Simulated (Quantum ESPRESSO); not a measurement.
Set up this calculation in Quantum ESPRESSO 7.5, as an ASE script.

```yaml
Task: single point
Functional: PBE
Potentials_or_basis: SSSP 1.3 efficiency PBE
Cutoff: 748 eV
Density_cutoff: 5987 eV
k_mesh: 7 × 7 × 6
Occupations: fermi-dirac, width 0.05 eV
Spin: no spin polarisation
Mixing_beta: 0.5
Most_SCF_iterations: 120
SCF_threshold: 8e-10 Ry
```

The structure of TiP lies in TiP.xyz:

```xyz
4
Lattice="4.2339101657 0.0000000000 0.0000000000 -2.1169550828 3.6666737608 0.0000000000 0.0000000000 0.0000000000 4.8709240000" Properties=species:S:1:pos:R:3 pbc="T T T"
Ti    -0.0000000002      2.4444491740      1.2177310000
Ti     2.1169550831      1.2222245868      3.6531930000
P      2.1169550831      1.2222245868      1.2177310000
P     -0.0000000002      2.4444491740      3.6531930000
```

The cell comes from a database or a generator and needn't be the stable form of this composition.

The input as run:

run.py

```python
import numpy as np
from ase.calculators.espresso import Espresso, EspressoProfile
from ase.io import read

atoms = read('TiP.xyz')

input_data = {
    'control': {'calculation': 'scf', 'prefix': 'pwscf', 'outdir': './tmp', 'tprnfor': True, 'tstress': True, 'disk_io': 'nowf'},
    'system': {'ecutwfc': 55.0, 'ecutrho': 440.0, 'nbnd': 25, 'occupations': 'smearing', 'smearing': 'fd', 'degauss': 0.00367493},
    'electrons': {'conv_thr': 8e-10, 'electron_maxstep': 120, 'mixing_beta': 0.5},
}
pseudopotentials = {'Ti': 'ti_pbe_v1.4.uspp.F.UPF', 'P': 'P.pbe-n-rrkjus_psl.1.0.0.UPF'}
profile = EspressoProfile(command='pw.x', pseudo_dir='pseudo')
dft = Espresso(profile=profile, input_data=input_data, pseudopotentials=pseudopotentials, kpts=(7, 7, 6), koffset=(0, 0, 0))
atoms.calc = dft

print(f'energy {atoms.get_potential_energy():.8f} eV')
print('forces (eV/A)')
print(np.round(atoms.get_forces(), 6))
print('stress (eV/A^3, Voigt)')
print(np.round(atoms.get_stress(), 8))
print(f'Fermi level {dft.get_fermi_level():.4f} eV')
```

Potentials or basis: SSSP 1.3 efficiency PBE.

Launch:

```console
$ OMP_NUM_THREADS=1 python run.py
```

Results of the run:

```
Pressure               : 0.1 GPa
Band gap on the k mesh : none (metal or under the smearing width)
```

Run time: 40 s on 1 thread of Intel(R) Xeon(R) 6975P-C (Granite Rapids), with other jobs on the host, peak memory 0.36 GiB.
